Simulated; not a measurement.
**LaIO, a database entry at a rescaled volume**

```yaml
crystal:
  lattice:
    - [4.15686, 0.00000, 0.00000]
    - [0.00000, 4.15686, 0.00000]
    - [0.00000, 0.00000, 9.15431]
  atoms:
    - { symbol: La, position: [0.00000, 0.50000, 0.13500] }
    - { symbol: La, position: [0.50000, 0.00000, 0.86500] }
    - { symbol: O, position: [0.00000, 0.00000, 0.00000] }
    - { symbol: O, position: [0.50000, 0.50000, 0.00000] }
    - { symbol: I, position: [0.00000, 0.50000, 0.66000] }
    - { symbol: I, position: [0.50000, 0.00000, 0.34000] }
```

Level: PBE, no spin polarisation; 420 eV; 6×6×3 Γ-centred mesh; methfessel-paxton occupations (width 0.0159 eV); the program, fixed geometry.

- Charges: Bader charges in e: La +1.99, I -0.68, O -1.31. In the mean La gives up most and O takes most.
- Stress: The pressure is -0.3 GPa (compression positive), so with the atoms held at these fractions the cell is close to zero pressure.
- Electronic structure: The gap is 3.12 eV, direct at the points sampled. A semilocal functional usually gives too small a gap.
- Forces: The largest is on La1 (and as large on other atoms): 0.66 eV/Å, components (0.00, 0.00, -0.66). It makes 59° with the line to a nearest neighbour, O3 at 2.42 Å.

Origin: a database entry at a rescaled volume. Caveats: no spin-orbit coupling, which can shift this gap by tenths of an eV; f levels without a U or exact exchange are poorly placed.

Cost: the run behind this (6 atoms in its input) needed 39 s on one thread (processor not recorded). The program was a development build.
